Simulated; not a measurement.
TaAl3 (I4/mmm), ideal shear of a crystal plane

The calculation used DFT PBE, scalar-relativistic, plane waves, PAW. The runs took a 420 eV cutoff, a Γ-centred 12×12×3 mesh and Gaussian smearing (0.15 eV). Spin–orbit coupling is left out, which can shift energies with elements as heavy as these. No spin polarisation. Energies are free energies at this smearing, counted from the undisturbed cell; pressure is positive in compression.

The starting cell (relaxed at this level):

```
Ta Al
1.0
    -3.85917    0.00000    0.00000
     0.00000   -3.85917    0.00000
     0.00000    0.00000   17.12986
Ta Al
4 12
Direct
  0.00000 0.00000 0.18750
  0.50000 0.50000 0.93750
  0.00000 0.00000 0.68750
  0.50000 0.50000 0.43750
  0.50000 0.50000 0.18750
  0.00000 0.00000 0.93750
  0.50000 0.50000 0.68750
  0.00000 0.00000 0.43750
  0.50000 0.00000 0.31250
  0.00000 0.50000 0.06250
  0.50000 0.00000 0.81250
  0.00000 0.50000 0.56250
  0.00000 0.50000 0.31250
  0.50000 0.00000 0.06250
  0.00000 0.50000 0.81250
  0.50000 0.00000 0.56250
```

The cut lies on the cell's a–b face, a (0 0 1) plane (indices in the standard cell, whose axes needn't be the Cartesian ones shown) of area 14.89 Å², between layers 2.14 Å apart. Vector c is tilted by f times 1·a + 0·b (length 3.859 Å) with the atoms' Cartesian places fixed: one unrelaxed fault a cell. The traction is dγ/du, the slope of γ against the slip u in Å. Some rows repeat others by symmetry and weren't run.

```csv
f,γ (mJ/m²),traction (GPa)
0.0000,0,0.0
0.1000,317,16.6
0.2000,1294,33.8
0.3000,2848,44.4
0.4000,4440,33.6
0.5000,5138,0.0
0.6000,4440,-33.6
0.8000,1294,-33.8
```

Read off the first barrier and the stress needed to climb it, and compare with Frenkel's sinusoid.

The first sampled maximum lies at f = 0.500, a slip of 1.93 Å, with γ ≈ 5138 mJ/m², which stands in for the unstable fault energy γ_us, and the steepest sampled slope before it is 44.4 GPa. A sinusoid γ = γ_us sin²(πu/λ) with its maximum there has λ = 3.86 Å and a largest slope πγ_us/λ = 41.8 GPa (1 mJ/m² per Å = 0.01 GPa).

Is there a metastable fault on this line?

Apart from points where γ returns to about zero, no local minimum shows among the samples, so at this sampling the line offers no fault for a dislocation to split on; a fault can still lie off the line.

The cut is rigid; relaxing the faces lowers these energies and usually the stresses.

In a metal these slopes depend on the k mesh and the smearing.

Cost: 6 runs of about 18 core-minutes in all, on Arm Neoverse V1 (shared hosts).